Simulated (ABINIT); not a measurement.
Input of an ABINIT 10.8.3 (patched build) run:

Contents of run.abi:

```
ndtset 3

pp_dirpath "./"
pseudos "Cu.upf, O.upf"

acell 2.8795009639 2.8795445824 5.1763974908 Angstrom
rprim
     1.0000000000     0.0000000000     0.0000000000
     0.0135690756     0.9999079359     0.0000000000
     0.0033798383     0.0033314483     0.9999887390
ntypat 2
znucl 29 8
natom 4
typat 1 1 2 2
chkprim 0
chksymtnons 0
tolsym 1.0e-6
xred
            0.0            1/2            0.0
            1/2            0.0            1/2
   0.9984239700   0.0016717800   0.7498871000
   0.0015760300   0.9983282200   0.2501129000

ecut 42.0

ngkpt 10 10 6
nshiftk 1
shiftk 0.0 0.0 0.0
istwfk *1

ixc -116133

occopt 3
tsmear 0.05 eV

nstep 80

iomode 3
prteig 0
prtebands 0

nband1 30
tolvrs1 1.0e-12
prtden1 1
prtwf1 0
kptopt1 1

iscf2 -3
getden2 1
nband2 37
nbdbuf2 4
tolwfr2 1.0e-12
nstep2 120
prtden2 0
kptopt2 1

optdriver3 8
wfk_task3 "wfk_optics_fullbz"
getwfk3 2
nband3 33
kptopt3 1
prtevk3 1
inclvkb3 2
```

optic.abi

```
&FILES
 ddkfile_1 = 'runo_DS3_1_EVK.nc',
 ddkfile_2 = 'runo_DS3_2_EVK.nc',
 ddkfile_3 = 'runo_DS3_3_EVK.nc',
 wfkfile = 'runo_DS3_WFK.nc'
/
&PARAMETERS
 broadening = 0.007350,
 domega = 0.002,
 maxomega = 0.8,
 scissor = 0.000000,
 tolerance = 0.002
/
&COMPUTATIONS
 num_lin_comp = 3,
 lin_comp = 11,22,33,
 num_nonlin_comp = 0
/
```

Potentials or basis: PseudoDojo NC SR PBEsol v0.4.1 standard.

Launch:

```console
$ mpirun --bind-to none -np 4 abinit run.abi > log 2>&1
$ optic optic.abi > optic.log 2>&1
```

Problem. Estimate the pressure.

Solution. -3.4 GPa.

Problem. What does it give for the band gap on the k mesh?

Solution. None (metal or under the smearing width).

Problem. What does it give for the largest force?

Solution. 0.013 eV/Å.

Stress tensor (GPa, compression positive):
```
-2.14 -0.10 -0.02
-0.10 -2.17  0.00
-0.02  0.00 -5.86
```

Caveat: the run has no spin polarisation; semilocal functionals often make such compounds metallic where correlation or magnetic order opens a gap, which also shifts bond lengths. With open d or f shells a metallic result of PBEsol can be an artefact of self-interaction; +U or a hybrid may open a gap.

Cost: the ABINIT run behind this (4 atoms in its input) took 17 min (wall time) on 4 MPI ranks of Arm Neoverse N1. The host was shared with other jobs, which can slow a run.
